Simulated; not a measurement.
# Sensitivity of the gradients in CaH12Br2O6 to the input

This input was run with an electronic-structure code:

```yaml
crystal:
  lattice:
    - [8.164, 0.0, 0.0]
    - [-4.082, 7.0702313965, 0.0]
    - [0.0, 0.0, 4.016]
  atoms:
    - { symbol: Ca, position: [0.0, 0.0, 0.0] }
    - { symbol: H, position: [0.7808, 0.1131, 0.4925] }
    - { symbol: H, position: [0.8869, 0.6677, 0.4925] }
    - { symbol: H, position: [0.3323, 0.2192, 0.4925] }
    - { symbol: H, position: [0.1131, 0.7808, 0.5075] }
    - { symbol: H, position: [0.6677, 0.8869, 0.5075] }
    - { symbol: H, position: [0.2192, 0.3323, 0.5075] }
    - { symbol: H, position: [0.4233, 0.1039, 0.9209] }
    - { symbol: H, position: [0.8961, 0.3194, 0.9209] }
    - { symbol: H, position: [0.6806, 0.5767, 0.9209] }
    - { symbol: H, position: [0.1039, 0.4233, 0.0791] }
    - { symbol: H, position: [0.3194, 0.8961, 0.0791] }
    - { symbol: H, position: [0.5767, 0.6806, 0.0791] }
    - { symbol: Br, position: [0.3333333333, 0.6666666667, 0.4435] }
    - { symbol: Br, position: [0.6666666667, 0.3333333333, 0.5565] }
    - { symbol: O, position: [0.7935, 0.0, 0.5] }
    - { symbol: O, position: [0.0, 0.7935, 0.5] }
    - { symbol: O, position: [0.2065, 0.2065, 0.5] }
    - { symbol: O, position: [0.3021, 0.0, 0.0] }
    - { symbol: O, position: [0.0, 0.3021, 0.0] }
    - { symbol: O, position: [0.6979, 0.6979, 0.0] }
kpoints:
  mp_grid: { grid: [1, 1, 1] }
scf:
  occupations: { method: fermi_dirac, width: 0.02 }
  max_iter: 80
hamiltonian:
  xc: pbe
  pseudopotentials: { kind: paw }
output:
  forces: true
  stress: true
  populations: true
  efg:
    quadrupole_moments_barn: { Ca: -0.0408, H: 0.00285783, Br: 0.2579, O: -0.02558 }
    contact_densities: true
```

```sh
dft run input.yaml --threads 1 --pin off --max-ram 2560MiB --backend cpu --events-out ev --progress --plain --runs-dir out
```

It converged. Of its output the block on the nuclei alone is shown, without the SCF iterations, energies, forces and stress (one atom of each set):

```
--- PAW observables at the nuclei: V_zz in 10²¹ V/m², potentials from the cell's mean, atoms counted from 1 ---
  atom   1  Ca V_zz =    -0.158266   η = 0.0000   by run symmetry: allowed   C_q = +0.1561 MHz
            electrostatic potential = -2208.977610 V   contact ρ = 41251.936132 e/Å³
  atom   2  H  V_zz =    +3.716673   η = 0.0995   by run symmetry: allowed   C_q = +0.2568 MHz
            electrostatic potential = -34.185346 V   contact ρ = 2.933322 e/Å³
  atom   8  H  V_zz =    +3.715814   η = 0.1363   by run symmetry: allowed   C_q = +0.2568 MHz
            electrostatic potential = -34.384146 V   contact ρ = 2.936724 e/Å³
  atom  14  Br V_zz =   -39.570962   η = 0.0000   by run symmetry: allowed   C_q = -246.7643 MHz
            electrostatic potential = -4904.145286 V   contact ρ = 293229.151956 e/Å³
  atom  16  O  V_zz =   -14.449595   η = 0.8896   by run symmetry: allowed   C_q = +8.9374 MHz
            electrostatic potential = -615.957354 V   contact ρ = 2153.980586 e/Å³
  atom  19  O  V_zz =   -16.758534   η = 0.7227   by run symmetry: allowed   C_q = +10.3655 MHz
            electrostatic potential = -616.237012 V   contact ρ = 2153.685788 e/Å³
```

Problem. Can these gradients be trusted, and how do they compare with a run on standard settings?

Solution. No. Against the standard input the change is `kpoints.mp_grid.grid`: [4, 4, 6] → [1, 1, 1]; `scf.max_iter`: not typed → 80. A site carries the number of its first atom; V_zz in 10²¹ V/m².

| site | V_zz standard | η standard | V_zz here | η here |
| --- | --- | --- | --- | --- |
| Ca | 0.16 | 0.00 | -0.16 | 0.00 |
| H2 | 3.72 | 0.09 | 3.72 | 0.10 |
| H8 | 3.73 | 0.14 | 3.72 | 0.14 |
| Br | -5.67 | 0.00 | -39.6 | 0.00 |
| O16 | -12.91 | 0.99 | -14.45 | 0.89 |
| O19 | -15.13 | 0.81 | -16.76 | 0.72 |

The largest change of V_zz is on Br, from -5.67 to -39.6. V_zz changes sign on Ca (same axis). Its pressure is 4 GPa, against 1 GPa in the reference run. SCF iterations: 7 and 8. The changed input holds the Γ point alone as its k-mesh, so its numbers aren't properties of the crystal.

On the reference run: The largest force is 0.8 eV/Å, so the atoms aren't at the calculated equilibrium and relaxing them would move these values. The lattice is static: at room temperature water may turn and average the couplings of its hydrogen.

Timing: of two timed runs behind this (inputs of 21 atoms), the shorter took 5.3 s of wall time and the longer 29 s, on one thread of AMD EPYC 7R43 (Zen 3). The hosts were shared, so the times are rough. The program was a development build.
